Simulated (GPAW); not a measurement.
Runs of GPAW 26.7.0 on Si. The structure is hexagonal, space group P6/mmm (No. 191). Conventional cell: a = 2.621 Å, b = 2.621 Å, c = 2.466 Å, α = 90.00°, β = 90.00°, γ = 120.00°. Around Si (site symmetry 6/mmm) lie 8 Si at 2.47 to 2.62 Å. This isn't the form of Si at room conditions, which is diamond.

```csv
task,level,potentials or basis,cell,k mesh,cutoff (eV),smearing,maxiter,optimizer,fmax,max steps,convergence,gap on the mesh (eV),pressure (GPa),relaxed volume (Å³/atom)
single point,PBE,"GPAW PAW data sets (gpaw-data 1.2.1), pw",as given,12 × 12 × 11,600,gaussian 0.029 eV,150,-,-,-,-,none,3.6,-
relaxation of cell and atoms,revPBE+D4,"the program's PAW data sets (release 1.2.1) made for this functional, pw",relaxed,12 × 12 × 11,600,fermi-dirac 0.05 eV,150,BFGS,0.05 eV/Å,100,density=1e-05 forces=0.0001,none,0.1,(b)
single point,RPBE,"the program's PAW data sets (release 1.2.1) made for this functional, pw",as given,9 × 9 × 9,450,fermi-dirac 0.05 eV,120,-,-,-,default,none,(a),-
relaxation of cell and atoms,BLYP+D4,"PAW data sets generated in the run's folder for this functional, pw",relaxed,12 × 12 × 11,600,fermi-dirac 0.05 eV,150,LBFGS,0.02 eV/Å,40,density=1e-05 forces=0.0001,none,0.1,14.91
relaxation of cell and atoms,BLYP+D3(BJ),"PAW data sets generated in the run's folder for this functional, pw",relaxed,12 × 12 × 11,600,fermi-dirac 0.05 eV,150,BFGS,0.02 eV/Å,100,density=1e-05 forces=0.0001,none,0.0,14.71
relaxation of cell and atoms,revPBE+D3(BJ),"the program's PAW data sets (release 1.2.1) made for this functional, pw",relaxed,12 × 12 × 11,600,fermi-dirac 0.05 eV,150,BFGS,0.02 eV/Å,60,density=1e-05 forces=0.0001,none,0.0,14.12
```

Alike in all rows: no spin polarisation.

Question: Estimate the missing entries.

Answer: (a) 5.6; (b) 14.22.

Caveats: the real-space grid changes only in steps as the cell moves (some runs); pairwise dispersion overbinds metals, which lowers pressure and volume (some runs); the cutoff is short for stress and forces, so pressures can be off by a GPa or more (some runs).

A gap of «none» marks a metal or a gap under the smearing width.

Wall times: RPBE single point, 3.4 s; PBE single point, 12 s; BLYP+D3(BJ) cell relaxation, 29 s; BLYP+D4 cell relaxation, 35 s; revPBE+D4 cell relaxation, 35 s; revPBE+D3(BJ) cell relaxation, 39 s. They ran on one thread of Arm Neoverse N1 or Intel Xeon Platinum 8488C (Sapphire Rapids). The times give a sense of scale, and aren't a controlled comparison. The hosts were shared, so the times are rough.
